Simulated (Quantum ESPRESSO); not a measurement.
**InCo3N under changes of volume**

One of the cells (11.211 Å³/atom); the others are scaled copies at fixed shape and fractional positions:

```xyz
5
Lattice="3.8271 0.0000 0.0000 0.0000 3.8271 0.0000 0.0000 0.0000 3.8271" Properties=species:S:1:pos:R:3 pbc="T T T"
In    0.0000    0.0000    0.0000
Co    0.0000    1.9136    1.9136
Co    1.9136    0.0000    1.9136
Co    1.9136    1.9136    0.0000
N     1.9136    1.9136    1.9136
```

The cell comes from a database or a generator and needn't be the stable form of this composition.

- Program: Quantum ESPRESSO 7.5
- Functional: PBE
- Potentials or basis: SSSP 1.3 efficiency PBE
- Cutoff: 816 eV
- Density cutoff: 6531 eV
- k mesh: 7 × 7 × 7
- Occupations: fermi-dirac, width 0.05 eV
- Spin: collinear spin, ferromagnetic start
- Starting moments: [0.0, 2.0, 2.0, 2.0, 0.0] μB

| volume (Å³/atom) | energy over the lowest point (meV/atom) | pressure (GPa) | moment (μB per cell) |
| --- | --- | --- | --- |
| 10.538 | 45.93 | 18.4 | 2.58 |
| 10.762 | 23.94 | 12.7 | 2.64 |
| 10.987 | 9.54 | 7.6 | 2.71 |
| 11.211 | 1.82 | 3.1 | 2.78 |
| 11.435 | 0.00 | -0.9 | 2.85 |
| 11.659 | ? | ? | ? |
| 11.884 | 11.77 | -7.7 | 2.97 |

**Question.** What does the run at 11.659 Å³/atom give?

**Answer.** Energy over the lowest point 3.49 meV/atom; pressure -4.5 GPa; moment 2.91 μB per cell.

Worked out: A Birch-Murnaghan fit of order 3 (a polynomial in V^(-2/3)) to the other rows has its minimum at 11.39 Å³/atom with B0 = V·E''(V) = 196 GPa and B' = 5.0. It gives 3.53 meV/atom at 11.659 Å³/atom, against the run's 3.49, and -dE/dV = -4.2 GPa, against -4.5. A straight line through the other rows of the moment, of slope 0.294 μB per Å³/atom, gives 2.91 μB, against the run's 2.91.

Energies are extrapolated to zero smearing.

Run times: 7 timed runs behind this (PBE single point; inputs of 5 atoms) needed 83 s to 1.7 min of wall time each (median 86 s), on 2 MPI ranks of Arm Neoverse V1. Launch command: `OMP_NUM_THREADS=1 mpirun -n 2 pw.x -nk 2 -in pw.in > pw.out`. The hosts were shared, so the times are rough.
